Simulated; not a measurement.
# NbRu: pressure and energy less free atoms against volume scale

All results are calculated. Periodic Kohn-Sham DFT of a crystal at fixed atoms, scaled to volume_scale times the given cell; pressure positive in compression, energy less spherical unpolarised free atoms, largest_vzz the field gradient of largest size among the nuclei.

The cell before it is scaled or strained (space group Pm-3m, No. 221):
```
cell vectors (Å)
   3.1840     0.0000     0.0000
   0.0000     3.1840     0.0000
   0.0000     0.0000     3.1840
atoms (fractions of the cell vectors)
Nb  0.00000  0.00000  0.00000
Ru  0.50000  0.50000  0.50000
```

Settings of every row: method all-electron LAPW; functional PBE; relativity scalar; k mesh 10x10x10; filling fermi-dirac; smearing width 0.05 eV; basis error target 0.25 meV/atom; nucleus gaussian.

Atom start moment: 0 on all atoms.

```csv
row,volume scale,V (Å³/atom),pressure (GPa),energy less free atoms (eV/atom)
1,0.95,15.332,10.645,-9.8561
2,0.975,15.736,?,?
3,1,16.139,-2.191,-9.8759
4,1.025,16.543,-7.433,-9.8637
5,1.05,16.946,-12.007,-9.8391
```

Question: what pressure and energy less free atoms should row 2 give?

Worked fit of pressure. Take u = (V_r/V)^(2/3) − 1 with V_r = 16.341 Å³ an atom, which is twice the finite (Eulerian) strain; such expansions in the strain, on which the Birch-Murnaghan equation of state is built, carry the rest volume and the bulk modulus. The shown rows have u = 0.04341, 0.00833, -0.00816, -0.02395. Least squares give pressure = −4.9022 + 318.44 × u + 914.32 × u² GPa; a straight line predicts inner rows, each left out in turn, worse (root mean square 0.63 against 0.014 GPa). The rows lie off it by 0.001, -0.005, 0.007, -0.003 (root mean square 0.0046 GPa). The pressure vanishes at u = 0.0148, or V = 15.99 Å³ an atom, and there the bulk modulus at fixed shape and fractions is B = −V dP/dV = (2/3)(1 + u) dP/du = 234 GPa. The withheld row has u = 0.02547, so the fit gives −4.9022 + 318.44 × (0.02547) + 914.32 × (0.02547)² = 3.802 GPa.

The calculation gave 3.803 GPa. The fit lies 0.001 GPa (0.0044 % of the column's range) below it, one unit of the last digit.

Worked fit of energy less free atoms. Take u = (V_r/V)^(2/3) − 1 with V_r = 16.341 Å³ an atom, which is twice the finite (Eulerian) strain; such expansions in the strain, on which the Birch-Murnaghan equation of state is built, carry the rest volume and the bulk modulus. The shown rows have u = 0.04341, 0.00833, -0.00816, -0.02395. Least squares give energy less free atoms = −9.87146 − 0.7448 × u + 25.307 × u² eV/atom; a straight line predicts inner rows, each left out in turn, worse (root mean square 0.017 against 1.3e-05 eV/atom). All shown rows lie on it to the printed digit. Its lowest point lies at u = 0.0147, or V = 15.99 Å³ an atom, and the curvature there gives the bulk modulus at fixed shape and fractions, B = (4/9)(1 + u)² E″(u)/V = 232 GPa. The withheld row has u = 0.02547, so the fit gives −9.87146 − 0.7448 × (0.02547) + 25.307 × (0.02547)² = -9.8740 eV/atom.

The calculation gave -9.8741 eV/atom. The fit lies 0.0001 eV/atom (0.27 % of the column's range) above it, one unit of the last digit.

Timing: 5 timed runs behind this (inputs of 2 atoms) took 12 to 17 s of wall time each (median 13 s), on one thread (processor not recorded). The program was a development build.
